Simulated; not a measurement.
# Mn3GaC (database structure): how the settings move a single-point run

How sensitive is a single-point run of Mn3GaC (database structure) to its settings? A reference run comes first, then three runs with altered input.

Program: an electronic-structure code. Level of theory: reference: DFT r2SCAN, plane waves, PAW, scalar-relativistic, no spin polarisation. These are calculated values, not measurements.

1 further run of the same task is left out (it didn't finish).

## 1. The starting structure

It takes space group Pm-3m (No. 221, cubic). Conventional cell: a = 3.891 Å, b = 3.891 Å, c = 3.891 Å, α = 90.00°, β = 90.00°, γ = 90.00°. Ga (site symmetry m-3m) is surrounded by 12 Mn at 2.75 Å. Mn (site symmetry 4/mmm) is surrounded by 2 C at 1.95 Å. Around C (site symmetry m-3m) lie 6 Mn at 1.95 Å.

Coordinates:

```cif
data_structure
_symmetry_space_group_name_H-M 'Pm-3m'
_symmetry_Int_Tables_number 221
_cell_length_a 3.8908
_cell_length_b 3.8908
_cell_length_c 3.8908
_cell_angle_alpha 90.000
_cell_angle_beta 90.000
_cell_angle_gamma 90.000
_cell_volume 58.90
loop_
_atom_site_label
_atom_site_type_symbol
_atom_site_symmetry_multiplicity
_atom_site_Wyckoff_symbol
_atom_site_fract_x
_atom_site_fract_y
_atom_site_fract_z
_atom_site_occupancy
Ga1 Ga 1 a 0.00000 0.00000 0.00000 1
Mn1 Mn 3 c 0.00000 0.50000 0.50000 1
C1 C 1 b 0.50000 0.50000 0.50000 1
```

## 2. Baseline

Input file input.yaml:

```yaml
crystal:
  lattice:
    - [3.890768, 0.0, 0.0]
    - [0.0, 3.890768, 0.0]
    - [0.0, 0.0, 3.890768]
  atoms:
    - { symbol: Ga, position: [0.0, 0.0, 0.0] }
    - { symbol: Mn, position: [0.0, 0.5, 0.5] }
    - { symbol: Mn, position: [0.5, 0.0, 0.5] }
    - { symbol: Mn, position: [0.5, 0.5, 0.0] }
    - { symbol: C, position: [0.5, 0.5, 0.5] }
  symmetry: { tolerance: 0.0003 }
kpoints:
  mp_grid: { grid: [5, 5, 5], shift: [0, 0, 0] }
magnetization:
  spin_polarized: false
scf:
  occupations: { method: fermi_dirac }
hamiltonian:
  pseudopotentials: { kind: paw }
  xc: r2scan
basis:
  ecutwfc: 500
output:
  forces: true
  stress: true
  eigenvalues: true
```

Command:

```sh
$ dft run input.yaml --threads 1 --pin off --max-ram 2560MiB --backend cpu --events-out ev --progress --plain --runs-dir out
```

Log, cut to the lines that bear on the results:

```text
Warning: RAYON_NUM_THREADS=1 ignored (pool sized by the plan → 1); use --threads N
[...]
Pseudopotentials: kind: paw
Pseudopotential: Ga, paw, valence charge 13, recommended cutoff 500 eV (meta_gga), Ga.paw
Pseudopotential: Mn, paw, valence charge 15, recommended cutoff 500 eV (meta_gga), Mn.paw
Pseudopotential: C, paw, valence charge 4, recommended cutoff 500 eV (meta_gga), C.paw
Functional definition: r2SCAN
[...]
Crystal: 5 atoms, lattice volume = 58.899 Å³
Basis set: ecut = 500 eV, 1503 PW (Γ), exchange–correlation on 120×120×120 points (64 copies of the dense FFT grid, shifted against one another)
Bands: 38, of which v1, the nominal top of the filled ones, is band 31 counted from 1 (30 counted from 0)
Symmetry: 48 space group operations
Space group: Pm-3m (ITA 221), of the structure as read, at distance tolerance 1.2e-3 Å
k-points: 10 of 125
[...]
SCF iter   1: F=—  HF=-15752.176790 eV  |F-HF|=—  |Δ(HF+E_count)|=         —  Δρ=1.71e-2  dr2=6.81e-2  dr2_τ=2.44e-1  ethr=1.77e-3  ⟨swp⟩=5.2  Hψ=1334  notcnv=0
[...]
SCF iter   9: F=-15752.329266 eV  HF=-15752.329266 eV  |F-HF|=2.65e-8  |Δ(HF+E_count)|=   5.94e-8  Δρ=1.23e-5  dr2=4.80e-8  dr2_τ=2.00e-9  ethr=1.61e-10  ⟨swp⟩=3.9  Hψ=1731  notcnv=0
[...]
SCF converged after 9 iterations
Free energy (F): -15752.329266 eV
[...]
E sigma→0 (E₀):  -15752.196735 eV
Entropy (-TS):   -0.265062 eV (-53.012 meV/atom)
Fermi energy:    15.213973 eV
[...]
--- Forces (eV/Å), atoms counted from 1 ---
  atom   1  Ga    -0.00000000     0.00000000     0.00000000
  atom   2  Mn     0.00000000    -0.00000000     0.00000000
  atom   3  Mn     0.00000000    -0.00000000     0.00000000
  atom   4  Mn     0.00000000     0.00000000    -0.00000000
  atom   5  C      0.00000000     0.00000000     0.00000000
[...]
--- Stress (GPa, compression-positive) ---
      -22.042437       0.000000       0.000000
       -0.000000     -22.042437       0.000000
        0.000000       0.000000     -22.042437
  P = ⅓ Tr σ = -22.0424 GPa (-220.424 kbar)
--- Band table (eV; the first three rows and the last of 10) ---
[...]
```

Run time: 4.6 s. Hardware: 1 thread of Intel Xeon Platinum 8259CL at 2.50GHz (Skylake/Cascade Lake), shared host; peak memory 0.56 GiB.

## 3. Changing settings: xc revpbe, ecutwfc 500 eV

Edit input.yaml of step 2 so:

```diff
@@ -20,5 +20,5 @@
   pseudopotentials: { kind: paw }
-  xc: r2scan
+  xc: revpbe
 basis:
-  ecutwfc: 500
+  ecutwfc: "500 eV"
 output:
@@ -27 +27,5 @@
   eigenvalues: true
+  write_density: true
+  write_potential: true
+  elf: true
+  volumetric_format: npy
```

Command:

```sh
$ dft run input.yaml --threads 1 --pin off --max-ram 2560MiB --backend cpu --events-out ev --progress --plain --runs-dir out
```

Log, cut to the lines that bear on the results:

```text
Warning: RAYON_NUM_THREADS=1 ignored (pool sized by the plan → 1); use --threads N
[...]
[... 1 set-up line as earlier in the session ...]
Pseudopotential: Ga, paw, valence charge 13, recommended cutoff 420 eV (normal), Ga.paw
Pseudopotential: Mn, paw, valence charge 15, recommended cutoff 420 eV (normal), Mn.paw
Pseudopotential: C, paw, valence charge 4, recommended cutoff 420 eV (normal), C.paw
Functional definition: revPBE
[...]
Crystal: 5 atoms, lattice volume = 58.899 Å³
Basis set: ecut = 500 eV, 1503 PW (Γ), exchange–correlation on 60×60×60 points (8 copies of the dense FFT grid, shifted against one another)
Bands: 38, of which v1, the nominal top of the filled ones, is band 31 counted from 1 (30 counted from 0)
[... 2 set-up lines as earlier in the session ...]
k-points: 10 of 125
[...]
SCF iter   1: F=—  HF=-15745.229347 eV  |F-HF|=—  |Δ(HF+E_count)|=         —  Δρ=7.65e-3  dr2=9.73e-3  ethr=1.77e-3  ⟨swp⟩=5.2  Hψ=1309  notcnv=0
[...]
SCF iter   8: F=-15745.227489 eV  HF=-15745.227489 eV  |F-HF|=1.18e-8  |Δ(HF+E_count)|=   1.19e-8  Δρ=6.72e-6  dr2=1.39e-8  ethr=1.61e-10  ⟨swp⟩=8.3  Hψ=2498  notcnv=0
[...]
SCF converged after 8 iterations
Free energy (F): -15745.227489 eV
[...]
E sigma→0 (E₀):  -15745.072815 eV
Entropy (-TS):   -0.309347 eV (-61.869 meV/atom)
Fermi energy:    15.366026 eV
[...]
--- Forces (eV/Å), atoms counted from 1 ---
  atom   1  Ga    -0.00000000     0.00000000     0.00000000
  atom   2  Mn     0.00000000     0.00000000    -0.00000000
  atom   3  Mn    -0.00000000    -0.00000000    -0.00000000
  atom   4  Mn     0.00000000    -0.00000000    -0.00000000
  atom   5  C      0.00000000    -0.00000000     0.00000000
[...]
--- Stress (GPa, compression-positive) ---
      -13.766081      -0.000000       0.000000
        0.000000     -13.766081       0.000000
       -0.000000       0.000000     -13.766081
  P = ⅓ Tr σ = -13.7661 GPa (-137.661 kbar)
--- Band table (eV; the first three rows and the last of 10) ---
[...]
```

Run time: 3.2 s. Hardware: 1 thread of Intel Xeon Platinum 8259CL at 2.50GHz (Skylake/Cascade Lake), shared host; peak memory 0.47 GiB.

Total energies don't compare across a change of functional; the pressure goes from -22.0 to -13.8 GPa. At this fixed cell a higher pressure means that this functional prefers a larger volume than the reference.

## 4. Changed: pseudopotentials.source jth

Edit input.yaml of step 2 so:

```diff
@@ -19,3 +19,3 @@
 hamiltonian:
-  pseudopotentials: { kind: paw }
+  pseudopotentials: { kind: paw, source: jth }
   xc: r2scan
```

Command:

```sh
$ dft run input.yaml --threads 1 --pin off --max-ram 2560MiB --backend cpu --events-out ev --progress --plain --runs-dir out
```

Log, cut to the lines that bear on the results:

```text
Warning: basis.ecutwfc = 500 eV is below the records' recommended 3600 eV, and the density's cutoff is lower with it unless basis.ecutrho_ratio is high enough to keep the records' density cutoff: compare with a run at a higher cutoff
Warning: <dir> the checks of this Ga dataset prove no rule for summing its radial tables, as where they were carried onto another mesh than they were made on, and Gregory's rule is taken, under which a leading mesh point left out moves its sums only by what lay on the interval it spanned. [...]
Warning: <dir> the checks of this Mn dataset prove no rule for summing its radial tables, as where they were carried onto another mesh than they were made on, and Gregory's rule is taken, under which a leading mesh point left out moves its sums only by what lay on the interval it spanned. [...]
Warning: <dir> the checks of this C dataset prove no rule for summing its radial tables, as where they were carried onto another mesh than they were made on, and Gregory's rule is taken, under which a leading mesh point left out moves its sums only by what lay on the interval it spanned. [...]
Warning: RAYON_NUM_THREADS=1 ignored (pool sized by the plan → 1); use --threads N
[...]
[... 1 set-up line as earlier in the session ...]
Pseudopotential: Ga, paw, valence charge 13, recommended cutoff 3600 eV (normal), Ga.paw
Pseudopotential: Mn, paw, valence charge 15, recommended cutoff 1290 eV (normal), Mn.paw
Pseudopotential: C, paw, valence charge 4, recommended cutoff 780 eV (normal), C.paw
[... 1 set-up line as earlier in the session ...]
[...]
Crystal: 5 atoms, lattice volume = 58.899 Å³
Basis set: ecut = 500 eV, 1503 PW (Γ), exchange–correlation on 180×180×180 points (64 copies of the dense FFT grid, shifted against one another)
Bands: 38, of which v1, the nominal top of the filled ones, is band 31 counted from 1 (30 counted from 0)
[... 2 set-up lines as earlier in the session ...]
k-points: 10 of 125
[...]
SCF iter   1: F=—  HF=-15754.154747 eV  |F-HF|=—  |Δ(HF+E_count)|=         —  Δρ=1.95e-1  dr2=2.43e1  dr2_τ=1.15e0  ethr=3.10e-3  ⟨swp⟩=6.9  Hψ=1765  notcnv=0
[...]
SCF iter  11: F=-15748.998090 eV  HF=-15748.998090 eV  |F-HF|=7.06e-9  |Δ(HF+E_count)|=   7.40e-8  Δρ=4.24e-6  dr2=5.13e-9  dr2_τ=3.06e-10  ethr=1.61e-10  ⟨swp⟩=4.7  Hψ=1279  notcnv=0
[...]
SCF converged after 11 iterations
Free energy (F): -15748.998090 eV
[...]
E sigma→0 (E₀):  -15748.865798 eV
Entropy (-TS):   -0.264584 eV (-52.917 meV/atom)
Fermi energy:    16.290020 eV
[...]
--- Forces (eV/Å), atoms counted from 1 ---
  atom   1  Ga    -0.00000000     0.00000000     0.00000000
  atom   2  Mn     0.00000000     0.00000000    -0.00000000
  atom   3  Mn    -0.00000000    -0.00000000    -0.00000000
  atom   4  Mn     0.00000000    -0.00000000     0.00000000
  atom   5  C      0.00000000    -0.00000000     0.00000000
[...]
--- Stress (GPa, compression-positive) ---
      -21.445427      -0.000000       0.000000
        0.000000     -21.445427       0.000000
        0.000000       0.000000     -21.445427
  P = ⅓ Tr σ = -21.4454 GPa (-214.454 kbar)
--- Band table (eV; the first three rows and the last of 10) ---
[...]
```

It took 7.3 s on 1 thread of Intel Xeon Platinum 8259CL at 2.50GHz (Skylake/Cascade Lake), shared host; peak memory 0.79 GiB.

After a change of potentials the difference of the totals has no physical meaning; the pressure goes from -22.0 to -21.4 GPa. The cutoff is far under what these potentials recommend, so these values carry a basis error that can be large. Cost: 11 SCF cycles against 9, 7.3 s against 4.6 s.

## 5. Variant: xc pbesol

Edit input.yaml of step 2 so:

```diff
@@ -20,3 +20,3 @@
   pseudopotentials: { kind: paw }
-  xc: r2scan
+  xc: pbesol
 basis:
```

Command:

```sh
$ dft run input.yaml --threads 1 --pin off --max-ram 2560MiB --backend cpu --events-out ev --progress --plain --runs-dir out
```

Log, cut to the lines that bear on the results:

```text
Warning: RAYON_NUM_THREADS=1 ignored (pool sized by the plan → 1); use --threads N
[...]
[... 4 set-up lines as earlier in the session ...]
Functional definition: PBEsol
[...]
Crystal: 5 atoms, lattice volume = 58.899 Å³
Basis set: ecut = 500 eV, 1503 PW (Γ), exchange–correlation on 60×60×60 points (8 copies of the dense FFT grid, shifted against one another)
Bands: 38, of which v1, the nominal top of the filled ones, is band 31 counted from 1 (30 counted from 0)
[... 2 set-up lines as earlier in the session ...]
k-points: 10 of 125
[...]
SCF iter   1: F=—  HF=-15596.228022 eV  |F-HF|=—  |Δ(HF+E_count)|=         —  Δρ=1.39e-2  dr2=6.55e-2  ethr=1.77e-3  ⟨swp⟩=5.2  Hψ=1287  notcnv=0
[...]
SCF iter   7: F=-15596.211932 eV  HF=-15596.211932 eV  |F-HF|=1.01e-8  |Δ(HF+E_count)|=   1.99e-7  Δρ=1.19e-5  dr2=5.59e-8  ethr=1.61e-10  ⟨swp⟩=6.2  Hψ=1798  notcnv=0
[...]
SCF converged after 7 iterations
Free energy (F): -15596.211932 eV
[...]
E sigma→0 (E₀):  -15596.056370 eV
Entropy (-TS):   -0.311125 eV (-62.225 meV/atom)
Fermi energy:    15.122467 eV
[...]
--- Forces (eV/Å), atoms counted from 1 ---
  atom   1  Ga    -0.00000000     0.00000000     0.00000000
  atom   2  Mn     0.00000000    -0.00000000     0.00000000
  atom   3  Mn     0.00000000    -0.00000000     0.00000000
  atom   4  Mn     0.00000000     0.00000000     0.00000000
  atom   5  C      0.00000000    -0.00000000     0.00000000
[...]
--- Stress (GPa, compression-positive) ---
      -23.983144       0.000000      -0.000000
       -0.000000     -23.983144       0.000000
        0.000000       0.000000     -23.983144
  P = ⅓ Tr σ = -23.9831 GPa (-239.831 kbar)
--- Band table (eV; the first three rows and the last of 10) ---
[...]
```

Run time: 2.2 s. Hardware: 1 thread of Intel Xeon Platinum 8259CL at 2.50GHz (Skylake/Cascade Lake), shared host; peak memory 0.46 GiB.

A change of functional puts the total energy on another scale; the pressure goes from -22.0 to -24.0 GPa. At this fixed cell a lower pressure means that this functional prefers a smaller volume than the reference. Cost: 7 SCF cycles against 9, 2.2 s against 4.6 s.

## 6. All runs together

```tsv
run	ending	energy change	pressure (GPa)	gap (eV)	force (eV/Å)	cycles	time
reference	converged	-	-22.0	0.00	0.00	9	4.6 s
1: xc revpbe, ecutwfc 500 eV	converged	not comparable	-13.8	0.00	0.00	8	3.2 s
2: pseudopotentials.source jth	converged	not comparable	-21.4	0.00	0.00	11	7.3 s
3: xc pbesol	converged	not comparable	-24.0	0.00	0.00	7	2.2 s
```

Times don't compare one to one where runs were asked for different outputs or read a saved state (see the inputs); cycles may leave out searches for a lower state.

Residual by cycle in the longest SCF loop of each run; runs are numbered as in the table. The quantity is the density residual dr2, in eV.

```tsv
cycle	reference	run 1	run 2	run 3
1	0.0681	0.00973	24.3	0.0655
2	0.0295	0.00126	4.15	0.00443
3	0.00564	2.2e-4	0.783	4.7e-4
4	0.00139	2.3e-5	0.0942	1.8e-5
5	5.6e-4	5.7e-6	0.00706	6.7e-6
6	1.1e-4	4.2e-7	0.00144	5.2e-7
7	6.1e-6	1.2e-7	6.2e-4	5.6e-8
8	1.7e-6	1.4e-8	1.7e-5	-
9	4.8e-8	-	7.3e-7	-
10	-	-	1.0e-7	-
11	-	-	5.1e-9	-
```

**Reading.** Run 2 ran under the cutoff that the potentials recommend, as the log warns, so basis error is mixed into its values, and swamps them where the cutoff is far short. The structure is not at rest: the sound run finds -22 GPa, so these are no properties of the relaxed crystal. The reference leaves spin out although Mn can carry a moment, so its state need not be the lowest.

Caveats on the reference run: its mesh is coarse for a cell with so small a gap or none.
